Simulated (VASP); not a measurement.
The system is SrCu2As2.

```
Sr As Cu
1.0
    -2.09277    2.09277    5.41093
     2.09277   -2.09277    5.41093
     2.09277    2.09277   -5.41093
Sr As Cu
1 2 2
Direct
  0.00000 0.00000 0.00000
  0.37027 0.37027 0.00000
  0.62973 0.62973 0.00000
  0.75000 0.25000 0.50000
  0.25000 0.75000 0.50000
```

The cell is a database's computed one.

- Program: VASP 6.6.1
- Task: relaxation of cell and atoms
- Functional: PBEsol
- Potentials or basis: VASP PAW PBE potentials, release 64 (Sr_sv, As, Cu)
- Cutoff: 600 eV
- k mesh: 7 × 7 × 7
- Occupations: fermi-dirac, width 0.05 eV
- Spin: no spin polarisation

At the start: pressure -1.7 GPa; volume 18.96 Å³/atom.

Problem. Where does the relaxation end?

Solution. Over 17 steps the energy falls by 3.3 meV/atom and the volume is 18.52 Å³/atom (-2.3 %); space group I4/mmm (No. 139, to 0.05 Å).

The path:
| step | energy change (eV) | largest force (eV/Å) | pressure (GPa) | volume (Å³) |
| --- | --- | --- | --- | --- |
| 1 | 0.0000 | 0.0003 | -1.73 | 94.79 |
| 2 | -0.0119 | 0.1195 | 1.06 | 92.01 |
| 3 | -0.0130 | 0.0893 | 0.05 | 92.70 |
| 4 | -0.0130 | 0.0898 | 0.00 | 92.66 |
| 5 | -0.0127 | 0.1038 | 0.36 | 92.33 |
| 6 | -0.0130 | 0.0945 | 0.19 | 92.57 |
| 7 | -0.0147 | 0.0552 | 0.09 | 92.53 |
| 8 | -0.0160 | 0.0638 | 0.10 | 92.41 |
| 9 | -0.0162 | 0.0296 | 0.17 | 92.45 |
| 10 | -0.0163 | 0.0318 | -0.15 | 92.81 |
| 11 | -0.0164 | 0.0319 | -0.25 | 92.69 |
| 12 | -0.0163 | 0.0307 | -0.15 | 92.60 |
| 13 | -0.0163 | 0.0305 | -0.05 | 92.55 |
| 14 | -0.0163 | 0.0302 | 0.08 | 92.57 |
| 15 | -0.0163 | 0.0307 | 0.06 | 92.59 |
| 16 | -0.0163 | 0.0306 | 0.03 | 92.59 |
| 17 | -0.0165 | 0.0185 | -0.05 | 92.62 |

Final structure:
```
CELL_PARAMETERS angstrom
-2.06269 2.06269 5.44225
2.06269 -2.06269 5.44225
2.06269 2.06269 -5.44225
ATOMIC_POSITIONS crystal
Sr 0.00000 0.00000 0.00000
As 0.37133 0.37133 0.00000
As 0.62867 0.62867 0.00000
Cu 0.75000 0.25000 0.50000
Cu 0.25000 0.75000 0.50000
```

Caveat: the PAW data sets were made with another functional, which shifts forces and pressure a little.

Run time: the PBEsol cell relaxation behind this (5 atoms in its input) took 41 min of wall time on one MPI rank of Intel Xeon Platinum 8375C (Ice Lake). Launch command: `mpirun -np 1 vasp_std > vasp.out`. The host was shared with other jobs.
